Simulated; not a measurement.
# CsI: under pressure, part 2 of 3

The task, for CsI: put it under pressure.

DFT PBEsol, scalar-relativistic, plane waves, PAW. Earlier steps stand in the parts before.

## (3) Relaxing again at 40 GPa, on a finer mesh

What is minimised here is the enthalpy; the energy can go up as the cell is squeezed.

File input.yaml:

```yaml
crystal:
  lattice:
    - [3.6546499319, 0.0, 0.0]
    - [0.0, 3.6546499319, 0.0]
    - [0.0, 0.0, 3.6546499319]
  atoms:
    - { symbol: Cs, position: [0.0, 0.0, 0.0] }
    - { symbol: I, position: [0.5, 0.5, 0.5] }
basis:
  ecutwfc: 420
kpoints:
  mp_grid: { grid: [8, 8, 8] }
hamiltonian:
  xc: pbesol
scf:
  occupations: { method: fixed }
output:
  forces: true
  stress: true
  eigenvalues: true
relax:
  adjacent_minimum: "off"
  f_tol: 0.001
  max_steps: 60
  cell: { stress_tol: 0.02, p_target: 40.0 }
```

On the command line:

```sh
$ dft run input.yaml --threads 1 --pin off --max-ram 1228MiB --backend cpu --events-out ev --progress --plain --runs-dir out
```

Log:

```text
Warning: RAYON_NUM_THREADS=1 ignored (pool sized by the plan → 1); use --threads N
Engine: dft, x86_64-unknown-linux-gnu
Pseudopotentials: kind: paw
Pseudopotential: Cs, paw, valence charge 9, recommended cutoff 420 eV (normal), Cs.paw
Pseudopotential: I, paw, valence charge 17, recommended cutoff 420 eV (normal), I.paw
Functional definition: PBEsol
  exchange = pbesol_x
  correlation = pbesol_c
Crystal: 2 atoms, lattice volume = 48.813 Å³
Basis set: ecut = 420 eV, 949 PW (Γ), exchange–correlation on 50×50×50 points (8 copies of the dense FFT grid, shifted against one another)
Bands: 17, of which v1, the nominal top of the filled ones, is band 13 counted from 1 (12 counted from 0)
Symmetry: 48 space group operations
Space group: Pm-3m (ITA 221), of the structure as read, at distance tolerance 3.7e-5 Å
k-points: 35 of 512
Non-local potential: Cs, projectors of the file, l = 0: 3, l = 1: 2, l = 2: 2, l = 3: 2
Non-local potential: I, projectors of the file, l = 0: 2, l = 1: 2, l = 2: 2, l = 3: 2
PAW form: soft (Blöchl's): semilocal exchange-correlation on the pseudo side does not see the compensation charge
PAW frozen core: Cs, regenerated for the run's functional, and the local potential with it (the file was generated under x = pbe(κ = 0.804, μ = 0.2195149727645171), c = pbe(β = 0.06672455060314922))
PAW frozen core: I, regenerated for the run's functional, and the local potential with it (the file was generated under x = pbe(κ = 0.804, μ = 0.2195149727645171), c = pbe(β = 0.06672455060314922))
PAW one-centre angular grid: Cs, 194 points (default); XC on 64 Gauss nodes
PAW one-centre angular grid: I, 590 points (default); XC on 64 Gauss nodes
Initial density: superposition of atomic densities (neutral atoms: chi_scale 0, normalization atom), corrected by the library's trained network
Initial wavefunctions: pseudopotential atomic-orbital guess
Functional: x = pbesol(κ = 0.804, μ = 0.12345679012345678), c = pbesol(β = 0.046)
SCF iter   1: F=—  HF=-13018.299797 eV  |F-HF|=—  |Δ(HF+E_count)|=         —  Δρ=2.94e-3  dr2=5.33e-3  ethr=1.77e-3  ⟨swp⟩=4.7  Hψ=2813  notcnv=0  defer=61
preconditioner: auto → Resta (q_TF=auto, 2.456 Å⁻¹)  ε∞=3.7  [insulator: Δε(μ)=1.161 eV  Ē_g=12.113 eV  n_scr=18 (ndim 8)  ℏωp=19.9 eV  f_vac=0.000  ε∞_Penn≈3.7]
SCF iter   2: F=—  HF=-13018.299471 eV  |F-HF|=—  |Δ(HF+E_count)|=   3.26e-4  Δρ=1.64e-3  dr2=1.51e-3  ethr=2.05e-5  ⟨swp⟩=2.5  Hψ=1230  notcnv=0  defer=67
SCF iter   3: F=—  HF=-13018.299744 eV  |F-HF|=—  |Δ(HF+E_count)|=   2.72e-4  Δρ=2.52e-4  dr2=2.27e-5  ethr=5.82e-6  ⟨swp⟩=2.9  Hψ=986  notcnv=0  defer=65
SCF iter   4: F=—  HF=-13018.299745 eV  |F-HF|=—  |Δ(HF+E_count)|=   1.69e-6  Δρ=1.29e-4  dr2=1.12e-5  ethr=8.74e-8  ⟨swp⟩=2.0  Hψ=1052  notcnv=0  defer=65
SCF iter   5: F=—  HF=-13018.299739 eV  |F-HF|=—  |Δ(HF+E_count)|=   6.27e-6  Δρ=4.56e-5  dr2=1.44e-6  ethr=4.29e-8  ⟨swp⟩=2.0  Hψ=1050  notcnv=0  defer=65
SCF iter   6: F=-13018.299738 eV  HF=-13018.299738 eV  |F-HF|=6.54e-8  |Δ(HF+E_count)|=   7.88e-7  Δρ=8.72e-6  dr2=5.34e-8  ethr=3.85e-10  ⟨swp⟩=8.3  Hψ=4122  notcnv=0
SCF 1 converged in 6 iterations: F = -13018.299738 eV  dr2 = 5.34e-8
relax step   1: F+E_penalty+E_count = -13018.29973827 eV  Δ(F+E_penalty+E_count) = +0.000e0 eV  max|allowed force component| = 2.728e-30 eV/Å  Δτ_max = 0.0000 Å  P = +39.963 GPa  Ω = 48.813 Å³  (6 SCF iters, dr2 threshold 1.00e-7 eV, accepted)
Crystal: 2 atoms, lattice volume = 48.772 Å³
Initial density: handed on by an earlier stage of this run
Initial wavefunctions: those handed on with the density
iter 1 solved again at ethr=2.50e-10 eV; its pass at ethr=3.10e-3 eV (dr2=6.49e-8 eV) is discarded
SCF iter   1: F=—  HF=-13018.289384 eV  |F-HF|=—  |Δ(HF+E_count)|=         —  Δρ=2.03e-5  dr2=2.58e-7  ethr=2.50e-10  ⟨swp⟩=3.0  Hψ=3324  notcnv=0
eigensolver tolerance schedule calibrated: the retry pair's looser diagonalisation under-reported the residual by θ = 0.75 (0.11/decade); ethr = c·dr2/N_el runs at the constant in force after the calibration composes with the one it found (an armed cap, an earlier calibration), c = 9.0e-2
preconditioner: auto → Resta (q_TF=auto, 2.457 Å⁻¹)  ε∞=3.7  [insulator: Δε(μ)=1.193 eV  Ē_g=12.123 eV  n_scr=18 (ndim 8)  ℏωp=19.9 eV  f_vac=0.000  ε∞_Penn≈3.7]
SCF iter   2: F=—  HF=-13018.289392 eV  |F-HF|=—  |Δ(HF+E_count)|=   7.92e-6  Δρ=9.59e-6  dr2=4.47e-8  ethr=2.50e-10  ⟨swp⟩=2.0  Hψ=1050  notcnv=0
SCF iter   3: F=-13018.289392 eV  HF=-13018.289392 eV  |F-HF|=1.51e-10  |Δ(HF+E_count)|=   1.44e-8  Δρ=2.07e-6  dr2=1.23e-9  ethr=1.20e-11  ⟨swp⟩=6.6  Hψ=3778  notcnv=0
SCF 2 converged in 3 iterations: F = -13018.289392 eV  dr2 = 1.23e-9
relax step   2: F+E_penalty+E_count = -13018.28939222 eV  Δ(F+E_penalty+E_count) = +1.035e-2 eV  max|allowed force component| = 1.134e-30 eV/Å  Δτ_max = 0.0000 Å  P = +40.098 GPa  Ω = 48.772 Å³  energy of the carried Pulay correction = +5.016e-6 eV  (3 SCF iters, dr2 threshold 3.47e-9 eV, rejected (line search))
Crystal: 2 atoms, lattice volume = 48.802 Å³
iter 1 solved again at ethr=6.78e-11 eV; its pass at ethr=3.10e-3 eV (dr2=1.76e-8 eV) is discarded
SCF iter   1: F=—  HF=-13018.296876 eV  |F-HF|=—  |Δ(HF+E_count)|=         —  Δρ=9.90e-6  dr2=4.05e-8  ethr=6.78e-11  ⟨swp⟩=3.0  Hψ=3346  notcnv=0
preconditioner: auto → Resta (q_TF=auto, 2.456 Å⁻¹)  ε∞=3.7  [insulator: Δε(μ)=1.199 eV  Ē_g=12.122 eV  n_scr=18 (ndim 8)  ℏωp=19.9 eV  f_vac=0.000  ε∞_Penn≈3.7]
SCF iter   2: F=—  HF=-13018.296884 eV  |F-HF|=—  |Δ(HF+E_count)|=   8.01e-6  Δρ=5.32e-6  dr2=9.49e-9  ethr=6.78e-11  ⟨swp⟩=2.0  Hψ=873  notcnv=0
SCF iter   3: F=—  HF=-13018.296884 eV  |F-HF|=—  |Δ(HF+E_count)|=   3.67e-9  Δρ=7.72e-7  dr2=1.71e-10  ethr=3.65e-11  ⟨swp⟩=2.0  Hψ=840  notcnv=0
SCF iter   4: F=—  HF=-13018.296884 eV  |F-HF|=—  |Δ(HF+E_count)|=  9.82e-11  Δρ=1.70e-7  dr2=1.38e-11  ethr=1.00e-12  ⟨swp⟩=2.1  Hψ=831  notcnv=0
SCF iter   5: F=-13018.296884 eV  HF=-13018.296884 eV  |F-HF|=1.82e-12  |Δ(HF+E_count)|=    0.00e0  Δρ=2.87e-8  dr2=3.02e-13  ethr=1.00e-12  ⟨swp⟩=8.4  Hψ=3715  notcnv=0
SCF 3 converged in 5 iterations: F = -13018.296884 eV  dr2 = 3.02e-13
relax step   3: F+E_penalty+E_count = -13018.29688431 eV  Δ(F+E_penalty+E_count) = +2.854e-3 eV  max|allowed force component| = 2.183e-29 eV/Å  Δτ_max = 0.0000 Å  P = +39.999 GPa  Ω = 48.802 Å³  energy of the carried Pulay correction = +1.385e-6 eV  (5 SCF iters, accepted)
Initial wavefunctions: pseudopotential atomic-orbital guess (no wavefunctions were taken with the density)
iter 1 solved again at ethr=3.48e-7 eV; its pass at ethr=3.10e-3 eV (dr2=9.05e-5 eV) is discarded
SCF iter   1: F=—  HF=-13018.296877 eV  |F-HF|=—  |Δ(HF+E_count)|=         —  Δρ=1.50e-6  dr2=1.76e-9  ethr=3.48e-7  ⟨swp⟩=2.9  Hψ=4326  notcnv=0  defer=68
eigensolver tolerance schedule: the retry pair's looser diagonalisation over-reported the residual by 51319.39 of it (diagonalisation noise at an unbounded share of the residual, at the tolerance the schedule requests for it); recorded, not acted on — ethr = c·dr2/N_el stays at c = 1.0e-1
preconditioner: auto → Resta (q_TF=auto, 2.456 Å⁻¹)  ε∞=3.7  [insulator: Δε(μ)=1.199 eV  Ē_g=12.121 eV  n_scr=18 (ndim 8)  ℏωp=19.9 eV  f_vac=0.000  ε∞_Penn≈3.7]
SCF iter   2: F=—  HF=-13018.296884 eV  |F-HF|=—  |Δ(HF+E_count)|=   6.98e-6  Δρ=8.12e-7  dr2=5.12e-10  ethr=6.78e-12  ⟨swp⟩=3.6  Hψ=1341  notcnv=0  defer=59
SCF iter   3: F=—  HF=-13018.296884 eV  |F-HF|=—  |Δ(HF+E_count)|=  1.16e-10  Δρ=5.31e-7  dr2=2.17e-10  ethr=1.97e-12  ⟨swp⟩=1.0  Hψ=602  notcnv=0  defer=59
SCF iter   4: F=—  HF=-13018.296884 eV  |F-HF|=—  |Δ(HF+E_count)|=  4.73e-11  Δρ=3.28e-7  dr2=8.36e-11  ethr=1.00e-12  ⟨swp⟩=1.0  Hψ=595  notcnv=0  defer=59
SCF iter   5: F=—  HF=-13018.296884 eV  |F-HF|=—  |Δ(HF+E_count)|=  3.64e-12  Δρ=2.43e-7  dr2=4.60e-11  ethr=1.00e-12  ⟨swp⟩=1.0  Hψ=595  notcnv=0  defer=59
SCF iter   6: F=—  HF=-13018.296884 eV  |F-HF|=—  |Δ(HF+E_count)|=  9.09e-12  Δρ=1.51e-7  dr2=1.80e-11  ethr=1.00e-12  ⟨swp⟩=1.0  Hψ=595  notcnv=0  defer=59
SCF iter   7: F=—  HF=-13018.296884 eV  |F-HF|=—  |Δ(HF+E_count)|=  9.09e-12  Δρ=1.04e-7  dr2=8.55e-12  ethr=1.00e-12  ⟨swp⟩=1.0  Hψ=595  notcnv=0  defer=59
SCF iter   8: F=-13018.296884 eV  HF=-13018.296884 eV  |F-HF|=0.00e0  |Δ(HF+E_count)|=  1.82e-12  Δρ=4.79e-8  dr2=1.78e-12  ethr=1.00e-12  ⟨swp⟩=9.3  Hψ=3895  notcnv=0
SCF 4 converged in 8 iterations: F = -13018.296884 eV  dr2 = 1.78e-12
relax step   4: F+E_penalty+E_count = -13018.29688431 eV  Δ(F+E_penalty+E_count) = +1.819e-12 eV  max|allowed force component| = 1.236e-29 eV/Å  Δτ_max = 0.0000 Å  P = +39.999 GPa  Ω = 48.802 Å³  stress off target by 6.73e-4 GPa  SCF on the basis re-selected at this cell (its energy is not comparable with the rows above)  (8 SCF iters)
basis re-selected at this cell: Δ(F+E_penalty+E_count) = +1.819e-12 eV, ΔP = -0.000 GPa vs the last step (what re-selecting the basis moved, of the pressure what is left beyond the Pulay correction that the steps carried, after the strain that the cell walked since its last selection, with what the two solves' SCF thresholds leave and, on support functions, any second-order correction that the steps lacked; it is no measure of the basis error at this ecutwfc). This SCF's stress stands 6.73e-4 GPa from its target on what of the cell is left free (relax.cell.stress_tol is 2.00e-2 GPa) and its largest allowed force component is 1.24e-29 eV/Å (relax.f_tol is 1.00e-3 eV/Å): within both
SCF converged after 8 iterations
Free energy (F): -13018.296884 eV
Harris-Foulkes:  -13018.296884 eV  (|F-HF|=0.00e0)
Internal energy: -13018.296884 eV  (E = F + TS)
E sigma→0 (E₀):  -13018.296884 eV
Fermi energy:    13.620312 eV
--- Per-component energies (eV) ---
  E_band       = -220.300228
  E_kinetic    = 349.708553
  E_local      = -1654.455095  (includes V_loc(G=0)·N_el)
  E_nonlocal   = -55.798688
  E_hartree    = 923.140486
  E_xc         = -308.638340
  E_vxc        = -266.253689  (∫ρ·V_xc dr)
  E_paw        = -9721.023987  (= ΣΔE_a)
  E_vpaw       = -439.782345  (= ΣTr[D̂ρ^β])
  E_aug_tail   = 0.000012  (compensation charges beyond the density's cutoff)
  E_ewald      = -2551.786127
  E_core_change = 0.556302  (= ΣΔE_core)
  E_smearing   = -0.000000  (= −TS)
  E_closure    = 0.000000  (closes the sum)
  Σ components = -13018.296884   (vs F -13018.296884, Δ=0.00e0)
--- Forces (eV/Å), atoms counted from 1 ---
  atom   1  Cs     0.00000000    -0.00000000    -0.00000000
  atom   2  I      0.00000000     0.00000000    -0.00000000
  max |Σ_I F_I| component: 2.58e-29 eV/Å
--- Stress (GPa, compression-positive) ---
       39.999327       0.000000      -0.000000
        0.000000      39.999327      -0.000000
        0.000000      -0.000000      39.999327
  P = ⅓ Tr σ = 39.9993 GPa (399.993 kbar)
--- Band table (eV; the first three rows and the last of 35) ---
  k-point 0: bands = ["-30.7464", "-30.7464", "-30.7464", "-30.7416", "-30.7416", "-8.0231", "0.8206", "5.7078", "5.7078", "5.7078", "13.6203", "13.6203", "13.6203", "14.8190", "14.8190", "21.0509", "21.9080"]
  k-point 1: bands = ["-30.7466", "-30.7466", "-30.7464", "-30.7415", "-30.7407", "-7.9608", "0.6392", "5.7061", "5.7962", "5.7962", "12.7488", "13.3707", "13.3707", "14.9690", "15.7313", "21.6595", "21.6595"]
  k-point 2: bands = ["-30.7471", "-30.7471", "-30.7464", "-30.7415", "-30.7386", "-7.8019", "0.1817", "5.8476", "6.0283", "6.0283", "11.2566", "12.7625", "12.7625", "15.4121", "17.7243", "20.5917", "21.6438"]
  k-point 34: bands = ["-30.7493", "-30.7493", "-30.7493", "-30.7326", "-30.7326", "-6.9595", "1.7053", "4.6179", "4.6179", "4.6179", "8.7599", "8.7599", "8.7599", "23.5116", "23.5116", "23.5116", "25.3319"]
--- Relaxed structure (3 steps of the walk, 2 accepted, 1 SCFs on fresh bases) ---
  F+E_penalty+E_count = -13018.29688431 eV   max|allowed force component| = 1.236e-29 eV/Å   (the final SCF, on the basis selected at the relaxed cell)
  cell:  # Å, volume = 48.8018 Å³
    - [3.654364340481269, 0.0, 0.0]
    - [0.0, 3.654364340481269, -1.2839532962581572e-34]
    - [0.0, -1.2839532962581572e-34, 3.654364340481269]
  atoms:
    - { symbol: Cs, position: [-3.744423014698329e-49, 2.496282009798886e-49, -7.488846029396658e-49] }
    - { symbol: I, position: [0.49999999999999994, 0.49999999999999994, 0.49999999999999994] }
```

Run time: 10 s. Hardware: 1 thread of Intel Xeon Platinum 8259CL at 2.50GHz (Skylake/Cascade Lake), shared host; peak memory 0.41 GiB.

Relaxation path:

| step | E - E(step 1) (eV/cell) | largest force component (eV/Å) | pressure (GPa) | volume (Å³) |
| --- | --- | --- | --- | --- |
| 1 | 0.0000 | 0.0000 | 39.96 | 48.81 |
| 2 | 0.0103 | 0.0000 | 40.10 | 48.77 |
| 3 | 0.0029 | 0.0000 | 40.00 | 48.80 |
| 4 | 0.0029 | 0.0000 | 40.00 | 48.80 |

Step 1 is the start. Step 4 repeats the geometry before it on a plane-wave basis chosen anew for that cell, so its energy need not be comparable with the rows above. Step 2 was tried and not accepted.

«Before» is this run's own start.

|  | before | after | change |
| --- | --- | --- | --- |
| a (Å) | 3.655 | 3.654 | 0.0 % |
| b (Å) | 3.655 | 3.654 | 0.0 % |
| c (Å) | 3.655 | 3.654 | 0.0 % |
| volume (Å³/atom) | 24.41 | 24.40 | 0.0 % |
| shortest distance (Å) | 3.165 | 3.165 | 0.0 % |
| space group (0.01 Å) | Pm-3m | Pm-3m | same |

Forces and stress were held to the start's 48 operations: a distortion of lower symmetry was not tested.

## (4) A further run, with the input changed

File input.yaml:

```yaml
crystal:
  lattice:
    - [3.6543643405, 0.0, 0.0]
    - [0.0, 3.6543643405, 0.0]
    - [0.0, 0.0, 3.6543643405]
  atoms:
    - { symbol: Cs, position: [0.0, 0.0, 0.0] }
    - { symbol: I, position: [0.5, 0.5, 0.5] }
basis:
  ecutwfc: 420
kpoints:
  mp_grid: { grid: [8, 8, 8] }
hamiltonian:
  xc: pbesol
  hubbard: { sites: [{ species: I, l: f, u_eff: 30.0 }] }
scf:
  occupations: { method: fixed }
  max_iter: 80
output:
  forces: true
  eigenvalues: true
  stress: true
```

On the command line:

```sh
$ dft run input.yaml --threads 1 --pin off --max-ram 1228MiB --backend cpu --events-out ev --progress --plain --runs-dir out
```

Log:

```text
Error: inconsistent input (hamiltonian.hubbard.sites[].l, hamiltonian.hubbard.sites[].shell): the file of I doesn't list 4f, and it can't be added: PBE doesn't bind the shell 4f of the free atom, whose level lies at +1.12 eV. Type an atom or ion with it (hamiltonian.pseudopotentials.projection_atoms), take another file or name another shell
```

Wall time 0.42 s (1 thread of Intel Xeon Platinum 8259CL at 2.50GHz (Skylake/Cascade Lake), shared host); peak memory 0.1 GiB.

## (5) Why it ended so

Nothing was computed: the input was turned down at the start. Its message: «inconsistent input (hamiltonian.hubbard.sites[].l, hamiltonian.hubbard.sites[].shell): the file of I doesn't list 4f, and it can't be added: PBE doesn't bind the shell 4f of the free atom, whose level lies at +1.12 eV ...»

In the input, hamiltonian.hubbard.sites is [{species: I, l: f, u_eff: 30.0}]. 

Remedy: delete hamiltonian.hubbard.sites.

(Part 2 of 3 ends here.)
